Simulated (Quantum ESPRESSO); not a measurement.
The system is AlAs.

```
As Al
1.0
     0.00000    2.83040    2.83040
     2.83040    0.00000    2.83040
     2.83040    2.83040    0.00000
As Al
1 1
Direct
  0.75000 0.75000 0.75000
  0.00000 0.00000 0.00000
```

Program: Quantum ESPRESSO 7.5. Alike in all runs: task band structure; potentials or basis SG15 PBE 1.2; no spin polarisation; cell as given; cutoff (eV) 1020; smearing fermi-dirac 0.05 eV.

Q: Order these runs on this cell by their pressure, lowest first.
A. level revPBE; k mesh 8 × 8 × 8; SCF threshold 4e-10 Ry
B. level LDA; k mesh 8 × 8 × 8; SCF threshold 4e-10 Ry; form of the LDA correlation PZ81
C. level SCAN; k mesh 6 × 6 × 6; SCF threshold 1e-08 Ry; symmetry off

A: B (0.1 GPa), C (1.7 GPa), A (3.8 GPa).

Caveats: the potentials were made for another functional, which shifts forces and pressure.

Time and hardware: 3 timed runs behind this (inputs of 2 atoms) took 57 s to 7 min of wall time each, on one thread of Intel Xeon Platinum 8223CL (Skylake/Cascade Lake). The hosts were shared with other jobs, which can slow a run.
